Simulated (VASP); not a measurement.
# Ba3MgTa2O9 (P-3m1) in VASP: settings compared, part 3 of 3

VASP 6.6.1.

## 4. Electric field gradients, revPBE

File INCAR:

```
SYSTEM = Ba3MgTa2O9
PREC     = Accurate       ! precision mode
ENCUT    = 520            ! plane-wave cutoff, eV
EDIFF    = 1E-8           ! SCF threshold, eV
ISMEAR   = -1             ! smearing method
SIGMA    = 0.02           ! smearing width, eV
LREAL    = Auto         
LASPH    = .TRUE.         ! aspherical terms in the spheres
NELM     = 80             ! most SCF steps
ALGO     = Normal         ! electronic algorithm
ISIF     = 2              ! what is computed and relaxed
LWAVE    = .FALSE.        ! write WAVECAR
LCHARG   = .FALSE.        ! write CHGCAR
GGA      = RE             ! functional
LEFG     = .TRUE.       
NBANDS   = 67             ! bands
```

File KPOINTS:

```
Automatic mesh
0
G
  5 5 3
  0 0 0
```

File POSCAR:

```
Ba3MgTa2O9
1.0
    5.8434220892      0.0000000000      0.0000000000
   -2.9217110446      5.0605519743      0.0000000000
    0.0000000000      0.0000000000      7.1786660000
Ba Mg Ta O
3 1 2 9
Direct
    0.3333333333      0.6666666667      0.6641240000
    0.0000000000      0.0000000000      0.0000000000
    0.6666666667      0.3333333333      0.3358760000
    0.0000000000      0.0000000000      0.5000000000
    0.3333333333      0.6666666667      0.1767520000
    0.6666666667      0.3333333333      0.8232480000
    0.8279060000      0.1720940000      0.6754240000
    0.8279060000      0.6558120000      0.6754240000
    0.3441880000      0.1720940000      0.6754240000
    0.6558120000      0.8279060000      0.3245760000
    0.1720940000      0.3441880000      0.3245760000
    0.1720940000      0.8279060000      0.3245760000
    0.5000000000      0.0000000000      0.0000000000
    0.0000000000      0.5000000000      0.0000000000
    0.5000000000      0.5000000000      0.0000000000
```

Potentials or basis: VASP PAW PBE potentials, release 64 (Ba_sv, Mg, Ta_pv, O).

The run is started by

```sh
$ cat potpaw_PBE.64/Ba_sv/POTCAR potpaw_PBE.64/Mg/POTCAR potpaw_PBE.64/Ta_pv/POTCAR potpaw_PBE.64/O/POTCAR > POTCAR
$ mpirun -np 1 vasp_std > vasp.out
```

OUTCAR:

```text
SYSTEM = Ba3MgTa2O9
   PREC = Accurate
   ENCUT = 520
   EDIFF = 1E-8
   ISMEAR = -1
   LREAL = Auto
   LASPH = .TRUE.
   NELM = 80
   ISIF = 2
   GGA = RE

 ion  position               nearest neighbor table
   1  0.333  0.667  0.664-   8 2.92   9 2.92   7 2.92   7 2.92   8 2.92   9 2.92  12 2.93  10 2.93
                            11 2.93  14 2.94  13 2.94  15 2.94   5 3.50   6 3.56   6 3.56   6 3.56
   2  0.000  0.000  0.000-   7 2.91   9 2.91  10 2.91  12 2.91  11 2.91   8 2.91  13 2.92  13 2.92
                            15 2.92  14 2.92  14 2.92  15 2.92   4 3.59   4 3.59   6 3.60   5 3.60
   3  0.667  0.333  0.336-  11 2.92  10 2.92  12 2.92  12 2.92  11 2.92  10 2.92   7 2.93   9 2.93
                             8 2.93  14 2.94  13 2.94  15 2.94   6 3.50   5 3.56   5 3.56   5 3.56
   4  0.000  0.000  0.500-   7 2.15   9 2.15  10 2.15  12 2.15  11 2.15   8 2.15   1 3.57   3 3.57
                             3 3.57   1 3.57   3 3.57   1 3.57   2 3.59   2 3.59
   5  0.333  0.667  0.177-  12 1.95  10 1.95  11 1.95  14 2.11  13 2.11  15 2.11   1 3.50   3 3.56
                             3 3.56   3 3.56   2 3.60   2 3.60   2 3.60   1 3.68
   6  0.667  0.333  0.823-   7 1.95   9 1.95   8 1.95  14 2.11  13 2.11  15 2.11   3 3.50   1 3.56
                             1 3.56   1 3.56   2 3.60   2 3.60   2 3.60   3 3.68
   7  0.828  0.172  0.675-   6 1.95   4 2.15   2 2.91   1 2.92   1 2.92   3 2.93
   8  0.828  0.656  0.675-   6 1.95   4 2.15   2 2.91   1 2.92   1 2.92   3 2.93
   9  0.344  0.172  0.675-   6 1.95   4 2.15   2 2.91   1 2.92   1 2.92   3 2.93
  10  0.656  0.828  0.325-   5 1.95   4 2.15   2 2.91   3 2.92   3 2.92   1 2.93
  11  0.172  0.344  0.325-   5 1.95   4 2.15   2 2.91   3 2.92   3 2.92   1 2.93
  12  0.172  0.828  0.325-   5 1.95   4 2.15   2 2.91   3 2.92   3 2.92   1 2.93
  13  0.500  0.000  0.000-   5 2.11   6 2.11   2 2.92   2 2.92   3 2.94   1 2.94
  14  0.000  0.500  0.000-   5 2.11   6 2.11   2 2.92   2 2.92   3 2.94   1 2.94
  15  0.500  0.500  0.000-   5 2.11   6 2.11   2 2.92   2 2.92   3 2.94   1 2.94

  LATTYP: Found a hexagonal cell.
 ALAT       =     5.8434220892
 C/A-ratio  =     1.2285037587

  Lattice vectors:

 A1 = (   5.8434220892,   0.0000000000,   0.0000000000)
 A2 = (  -2.9217110446,   5.0605519743,   0.0000000000)
 A3 = (   0.0000000000,   0.0000000000,   7.1786660000)

Analysis of symmetry for initial positions (statically):
[... 1063 lines left out ...]
  ---------------------------------------------------
  free  energy   TOTEN  =      -115.3577183374 eV

  energy  without entropy=     -115.3577183374  energy(sigma->0) =     -115.35771834

 Electric field gradients (V/A^2)
---------------------------------------------------------------------
 ion       V_xx      V_yy      V_zz      V_xy      V_xz      V_yz
---------------------------------------------------------------------
   1      -2.515    -2.515     5.030    -0.001    -0.000     0.000
   2       2.797     2.796    -5.592    -0.001    -0.000     0.000
   3      -2.515    -2.515     5.030    -0.001    -0.000     0.000
   4       0.301     0.301    -0.601     0.000     0.000    -0.000
   5     -12.351   -12.350    24.701     0.001    -0.000     0.000
   6     -12.351   -12.350    24.701     0.001    -0.000     0.000
   7      -1.607    -2.117     3.724    -0.442    -3.328     1.921
   8      -2.373    -1.350     3.724     0.001     0.000    -3.842
   9      -1.607    -2.117     3.724     0.444     3.328     1.921
  10      -1.607    -2.117     3.724     0.444     3.328     1.921
  11      -2.373    -1.350     3.724     0.001     0.000    -3.842
  12      -1.607    -2.117     3.724    -0.442    -3.328     1.921
  13     -12.887    18.124    -5.237     0.002     0.000   -13.996
  14      10.370    -5.133    -5.237    13.429    12.121     6.998
  15      10.370    -5.134    -5.236   -13.427   -12.121     6.998
---------------------------------------------------------------------

 Electric field gradients after diagonalization (V/A^2)
 (convention: |V_zz| > |V_xx| > |V_yy|)
----------------------------------------------------------------------
 ion       V_xx      V_yy      V_zz     asymmetry (V_yy - V_xx)/ V_zz
----------------------------------------------------------------------
   1      -2.516    -2.514     5.030       0.000
   2       2.797     2.795    -5.592       0.000
   3      -2.516    -2.514     5.030       0.000
   4       0.301     0.301    -0.601       0.000
   5     -12.351   -12.350    24.701       0.000
   6     -12.351   -12.350    24.701       0.000
   7      -3.419    -2.372     5.791       0.181
   8      -3.418    -2.373     5.791       0.180
   9      -3.418    -2.373     5.791       0.180
  10      -3.418    -2.373     5.791       0.180
  11      -3.418    -2.373     5.791       0.180
  12      -3.419    -2.372     5.791       0.181
  13     -12.887   -11.786    24.673       0.045
  14     -12.887   -11.786    24.673       0.045
  15     -12.886   -11.786    24.672       0.045
----------------------------------------------------------------------

           NMR quadrupolar parameters

 Cq : quadrupolar parameter    Cq=e*Q*V_zz/h
 eta: asymmetry parameters     (V_yy - V_xx)/ V_zz
 Q  : nuclear electric quadrupole moment in mb (millibarn)
----------------------------------------------------------------------
 ion       Cq(MHz)       eta       Q (mb)
----------------------------------------------------------------------
   1       0.012       0.000       1.000
   2      -0.014       0.000       1.000
   3       0.012       0.000       1.000
   4      -0.001       0.000       1.000
   5       0.060       0.000       1.000
   6       0.060       0.000       1.000
   7       0.014       0.181       1.000
   8       0.014       0.180       1.000
   9       0.014       0.180       1.000
  10       0.014       0.180       1.000
  11       0.014       0.180       1.000
  12       0.014       0.181       1.000
  13       0.060       0.045       1.000
  14       0.060       0.045       1.000
  15       0.060       0.045       1.000
----------------------------------------------------------------------
```

stdout:

```text
POSCAR found type information on POSCAR BaMgTaO
 POSCAR found :  4 types and      15 ions
 scaLAPACK will be used
 -----------------------------------------------------------------------------
|                                                                             |
|                                                                             |
|     You enforced a specific xc type in the INCAR file but a different       |
|     I HOPE YOU KNOW WHAT YOU ARE DOING!                                     |
|                                                                             |
 -----------------------------------------------------------------------------

 LDA part: xc-table for (Slater+PW92), standard interpolation
 POSCAR, INCAR and KPOINTS ok, starting setup
 FFT: planning ... GRIDC
 FFT: planning ... GRID_SOFT
 FFT: planning ... GRID
 WAVECAR not read
 entering main loop
ion   1

ion   2

ion   3
[... 74 lines left out ...]
     0.0000293    10.7366571    -4.9242049     4.4337144     8.5289730    -6.1988119
     0.0000403    10.7366551    -4.9242038     4.4337137     8.5289712    -6.1988107
     0.0000555    10.7366516    -4.9242021     4.4337125     8.5289682    -6.1988087
     0.0000765    10.7366459    -4.9241992     4.4337104     8.5289632    -6.1988054
```

Wall time 6.9 min (1 thread of Intel Xeon Platinum 8375C at 2.90GHz (Ice Lake), shared host); peak memory 0.41 GiB.

What came out:

```
Free energy            : -115.3577 eV
Pressure               : 2.5 GPa
Largest force          : 0.031 eV/Å
Band gap on the k mesh : 3.34 eV, indirect (least direct gap 3.52 eV)
```

Forces on the atoms (eV/Å):
```
Ba   0.000  0.000  0.007
Ba   0.000  0.000  0.000
Ba   0.000  0.000 -0.007
Mg   0.000  0.000  0.000
Ta   0.000  0.000  0.007
Ta   0.000  0.000 -0.007
O    0.022 -0.013 -0.018
O    0.000  0.025 -0.018
O   -0.022 -0.013 -0.018
O    0.022  0.013  0.018
O    0.000 -0.025  0.018
O   -0.022  0.013  0.018
O    0.000  0.000  0.000
O    0.000  0.000  0.000
O    0.000  0.000  0.000
```

Levels at points of the mesh, in eV from the valence-band top:
```
           k point  band 52  band 53  band 54  band 55  band 56  band 57
(0.00, 0.00, 0.00)    -0.20    -0.20    -0.18     3.34     3.49     3.49
```

Electric field gradients, principal values (V/Å²):
| atom | Vxx | Vyy | Vzz |
| --- | --- | --- | --- |
| 1 Ba | -2.514 | -2.516 | 5.030 |
| 2 Ba | 2.795 | 2.797 | -5.592 |
| 3 Ba | -2.514 | -2.516 | 5.030 |
| 4 Mg | 0.301 | 0.301 | -0.601 |
| 5 Ta | -12.350 | -12.351 | 24.701 |
| 6 Ta | -12.350 | -12.351 | 24.701 |
| 7 O | -2.372 | -3.419 | 5.791 |
| 8 O | -2.373 | -3.418 | 5.791 |
| 9 O | -2.373 | -3.418 | 5.791 |
| 10 O | -2.373 | -3.418 | 5.791 |
| 11 O | -2.373 | -3.418 | 5.791 |
| 12 O | -2.372 | -3.419 | 5.791 |
| 13 O | -11.786 | -12.887 | 24.673 |
| 14 O | -11.786 | -12.887 | 24.673 |
| 15 O | -11.786 | -12.886 | 24.672 |

Caveat: the PAW data sets were made with another functional, which shifts forces and pressure a little; spin-orbit coupling is left out, which moves the levels of the heavy elements; an odd mesh through Γ misses points on the zone boundary, where band edges often lie. revPBE gaps usually lie below the measured ones, often by a third to a half.

## 5. The runs side by side

| level | gap on the mesh (eV) | pressure (GPa) | largest force (eV/Å) |
| --- | --- | --- | --- |
| PBE | 3.31 | -0.3 | 0.01 |
| r2SCAN | 3.78 | -3.5 | 0.12 |
| revPBE | 3.34 | 2.5 | 0.03 |

Alike in all rows: task electric field gradients; potentials or basis VASP PAW PBE potentials, release 64 (Ba_sv, Mg, Ta_pv, O); no spin polarisation; cell as given; k mesh 5 × 5 × 3; cutoff (eV) 520; smearing fermi-dirac 0.02 eV.

On the cell as given the gap runs from 3.31 eV (PBE) to 3.78 eV (r2SCAN). The pressure there spans -3.5 GPa (r2SCAN) to 2.5 GPa (revPBE); a positive pressure means that this level wants a larger cell, a negative one a smaller.

Caveats: spin-orbit coupling is left out, which moves the levels of the heavy elements; an odd mesh through Γ misses points on the zone boundary, where band edges often lie; the PAW data sets were made with another functional, which shifts forces and pressure a little (some runs).

Total energies depend on the potentials used, so only differences within one code and one set of settings carry meaning.
